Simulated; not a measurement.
**Deforming ZrCl**

```
Zr Cl
1.0
     1.70500    0.98438    8.88667
    -1.70500    0.98438    8.88667
     0.00000   -1.96876    8.88667
Zr Cl
2 2
Direct
  0.12760 0.12760 0.12760
  0.87240 0.87240 0.87240
  0.37080 0.37080 0.37080
  0.62920 0.62920 0.62920
```

Atoms are numbered in the order listed.

The cell comes from COD entry 1530903, which wasn't checked; take it as a given geometry.

Computed with an electronic-structure code, DFT, LDA, all-electron LAPW, scalar-relativistic.

Numerical set-up: a Γ-centred 9×9×9 k mesh, Fermi–Dirac smearing of 0.02 eV, basis error target 0.5 meV/atom, no spin polarisation.

The unchanged cell is at -5.64 GPa.

In a metal, stresses and small energies carry noise from the k mesh.

x, y and z are the Cartesian axes of the cell as listed; fractional coordinates follow a strain, and an engineering shear is twice the off-diagonal strain component.

One change gave: energy change +3 meV/atom; stress change (xx, yy, zz, yz, xz, xy) 0.41, -0.30, 0.07, 0.45, 0.73, 0.78 GPa, compression positive; change of the force on Zr1 (-0.214, -0.122, 0.006) eV/Å. Which change was it?
A. equal xy, yz and zx engineering shear strains of -1 %
B. equal xy, yz and zx engineering shear strains of +2 %
C. equal xy, yz and zx engineering shear strains of -2 %
D. equal xy, yz and zx engineering shear strains of +1 %

C. For equal xy, yz and zx engineering shear strains of -1 %: energy change under 1 meV/atom; stress change (xx, yy, zz, yz, xz, xy) 0.17, -0.15, 0.02, 0.23, 0.37, 0.42 GPa, compression positive; change of the force on Zr1 (-0.108, -0.062, 0.001) eV/Å. For equal xy, yz and zx engineering shear strains of +1 %: energy change under 1 meV/atom; stress change (xx, yy, zz, yz, xz, xy) -0.11, 0.14, 0.02, -0.22, -0.37, -0.41 GPa, compression positive; change of the force on Zr1 (0.109, 0.063, 0.001) eV/Å. For equal xy, yz and zx engineering shear strains of +2 %: energy change +3 meV/atom; stress change (xx, yy, zz, yz, xz, xy) -0.17, 0.28, 0.07, -0.44, -0.74, -0.77 GPa, compression positive; change of the force on Zr1 (0.218, 0.126, 0.004) eV/Å.

Time and hardware: 5 timed runs behind this (inputs of 4 atoms) took 36 s to 3.2 min of wall time each (median 2.6 min), on one thread of AMD EPYC 9R45 (Zen 5) or Intel Xeon 6975P-C (Granite Rapids). Launch command: `dft run input.yaml --threads 1 --pin off --max-ram 4096MiB --backend cpu --events-out ev --progress --plain --runs-dir out`. The hosts were shared with other jobs. The program was a development build.
